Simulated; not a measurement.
# WS₂: a jump of Li

Level of theory: DFT PBE, scalar-relativistic, plane waves, PAW. (420 eV cutoff, 3×3×3 k-mesh, Gaussian smearing of 0.02 eV, no spin polarisation)

Host crystal, relaxed:

```
W S
1.0
     1.59387    0.92022    7.47444
    -1.59387    0.92022    7.47444
     0.00000   -1.84045    7.47444
W S
1 2
Cartesian
  0.0000 0.0000 0.0152
  0.0000 0.0000 9.0607
  0.0000 0.0000 5.9186
```

In a supercell of 12 host sites with charge +1, interstitial Li hops to an equivalent place, moving 3.19 Å between the relaxed ends. Climbing-image nudged elastic band at fixed cell with images 0 (start) to 4 (end), the path measured over all atoms, converged to 0.05 eV/Å; the order of the saddle wasn't checked, and the small cell leaves errors of about a tenth of an eV.

Supercell rows in host cell vectors: 2 0 -2; 2 -2 0; 1 -1 -1. Li was set at (0.812, 0.844, 0.844) of the host cell.

At the relaxed start Li has 3 S at 2.70 Å, 1 S at 2.97 Å, 2 S at 2.98 Å.

Spin-orbit coupling is left out, which matters for the bands and energies of heavy elements.

Task: How high is the barrier, and where does the atom pass?

Result: 0.11 eV at image 2, where Li has 2 S at 2.38 Å, 2 S at 3.18 Å.

Cost: 1 run of about 6.7 core-minutes, on Arm Neoverse V1 (shared hosts).